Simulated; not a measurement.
Level of theory: DFT PBE, scalar-relativistic, plane waves, PAW. Settings: cutoff 420 eV, Γ-centred meshes spaced at most about 0.3 Å⁻¹, and about 0.25 Å⁻¹ or finer for metals (2π included), Gaussian smearing. No spin polarisation.

These are static total energies at zero pressure.

Problem. Order these relaxed structures of LiPt2 by energy, lowest first, with the energy over the lowest of them.
A.

```
CELL_PARAMETERS angstrom
5.87777 0.00000 0.00000
0.00000 5.87777 0.00000
0.00000 0.00000 2.67132
ATOMIC_POSITIONS crystal
Li 0.00000 0.00000 0.00000
Li 0.50000 0.50000 0.50000
Pt 0.26470 0.26470 0.00000
Pt 0.23530 0.76470 0.50000
Pt 0.73530 0.73530 0.00000
Pt 0.76470 0.23530 0.50000
```

B.

```
CELL_PARAMETERS angstrom
2.69035 0.00000 0.00000
-1.34517 2.32991 0.00000
0.00000 0.00000 7.28272
ATOMIC_POSITIONS crystal
Li 0.00000 0.00000 0.50000
Pt 0.66667 0.33333 0.20626
Pt 0.66667 0.33333 0.79374
```

C.

```
CELL_PARAMETERS angstrom
4.43220 0.00000 0.00000
-2.21610 3.83840 0.00000
0.00000 0.00000 2.74097
ATOMIC_POSITIONS crystal
Li 0.00000 0.00000 0.00000
Pt 0.33333 0.66667 0.50000
Pt 0.66667 0.33333 0.50000
```

Solution. B (0 meV/atom), C (16 meV/atom), A (705 meV/atom). Forms: B P-6m2; C P6/mmm; A P4_2/mnm. Counting all near atoms (those within 1.25 times the shortest distance at each site; a plus sign parts nearer from farther groups): B has Li 12, Pt 9+1; C has Li 14, Pt 11; A has Li 6+2, Pt 3+2. All come from invented guesses. The lowest form computed isn't among them: it has the cubic Laves (C15) type, space group Fd-3m (No. 227), 17.2 Å³/atom, is reached from a cell as deposited in COD and lies 107 meV/atom below the best shown.

The k mesh leaves some 4 meV/atom of noise in the energy of each metallic cell. Spin–orbit coupling, which can matter for Pt, is left out. Cells relaxed within their symmetry can be saddle points. Some candidate types were left out of the draw beforehand, so a known form may be missing.
